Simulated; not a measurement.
A run of the program:

Contents of run.py:

```python
import json

import ase.io
import numpy as np

import dft as az

atoms = ase.io.read("ScAs.xyz")

calculation = (
    az.Crystal.from_ase(atoms)
    .calculation()
    .kpoints(4, 4, 4)
    .functional("lc_wpbe", dispersion="d3bj")
    .pseudopotentials(kind="nc", accuracy="standard")
    .scf(extra_bands=6, lower_state_search="full")
    .occupations(method="gaussian", width=0.025)
    .density_of_states(energy_step=0.05, projected=False)
    .forces()
    .stress()
    .band_table(publish=True)
)
outcome = calculation.run(threads=2, events_out="events.jsonl")

report = outcome.report
for line in open("events.jsonl"):
    event = json.loads(line)
    if event["event"] == "scf_iter":
        d = event["data"]
        print(f"SCF {d['iter']:3d}  HF = {d['harris_foulkes_ev']:.6f} eV  dr2 = {d['dr2_ev']:.2e} eV")
    elif event["event"] in ("relax_step", "md_step"):
        d = event["data"]
        print(f"{event['event']} {d['step']:3d}  E = {d['lagrangian_ev']:.6f} eV")
np.set_printoptions(precision=5, suppress=True, linewidth=110)
print("converged:", report["converged"], "after", report["n_iterations"], "iterations")
print(f"free energy {report['free_energy_ev']:.6f} eV, Fermi level {report['fermi_energy_ev']:.4f} eV")
for key in ("band_edges_ev", "magnetization_mub", "site_moments_mub", "site_moments_nc_mub", "forces_ev_ang",
                "stress_gpa"):
    if report.get(key) is not None:
        print(key, np.array(report[key]), sep="\n")
```

ScAs.xyz

```xyz
2
Lattice="0.0000000000 2.7320000000 2.7320000000 2.7320000000 0.0000000000 2.7320000000 2.7320000000 2.7320000000 0.0000000000" Properties=species:S:1:pos:R:3 pbc="T T T"
As     2.7320000000      2.7320000000      2.7320000000
Sc     0.0000000000      0.0000000000      0.0000000000
```

Potentials or basis: as the typed override names.

Command:

```sh
$ python run.py
```

Hardware: 2 threads of Arm Neoverse V2, with other jobs on the host.

**Question.** How long does it take, and how much memory?

**Answer.** Run time: 66 s on 2 threads of Arm Neoverse V2 (shared host), peak memory 1.5 GiB. Counts: scf iterations 29, plane waves 3527, k points 8, bands 19, engine runs 1.
